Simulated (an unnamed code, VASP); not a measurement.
## Two plane-wave programs on GaP

```
Ga P
1.0
     0.00000    2.72525    2.72525
     2.72525    0.00000    2.72525
     2.72525    2.72525    0.00000
Ga P
1 1
Direct
  0.00000 0.00000 0.00000
  0.25000 0.25000 0.25000
```

Alike in both runs: functional r2SCAN; k mesh 8 × 8 × 8; occupations gaussian, width 0.02 eV; no spin polarisation.

The unnamed code relaxed the structure, and its values are those at the end. VASP's run is a single point on that final structure, the one shown.

```csv
,VASP,unnamed code
version,VASP 6.6.1,unnamed code
potentials or method,"VASP PAW PBE potentials, release 64 (Ga_d, P)","scalar-relativistic, plane waves, PAW"
plane-wave cutoff (eV),520,500
valence electrons in the cell,18,18
```

```tsv
	VASP	unnamed code	unnamed code less VASP
gap on the k mesh at the Fermi level (eV)	1.90	1.89	-0.008
least direct gap on the mesh (eV)	2.34	2.37	+0.021
pressure (GPa)	0.0	0.0	+0.06
```

Caveats: the PAW data sets were made with another functional, which shifts forces and pressure a little (VASP). r2SCAN opens gaps a little over a GGA but as a rule still falls short of measured ones. A k mesh can miss the band edges.

Cost of the runs:

- unnamed code: 5.9 s of wall time on 1 thread of an Intel Xeon 6975P-C (Granite Rapids), started by `dft run input.yaml --threads 1 --pin off --max-ram 2560MiB --backend cpu --events-out ev --progress --plain --runs-dir out`.

Each run was timed once on a host shared with other jobs, which can slow it. The unnamed code's time covers its whole relaxation, of 2 steps. The unnamed code was a development build. These times show the scale of the cost.
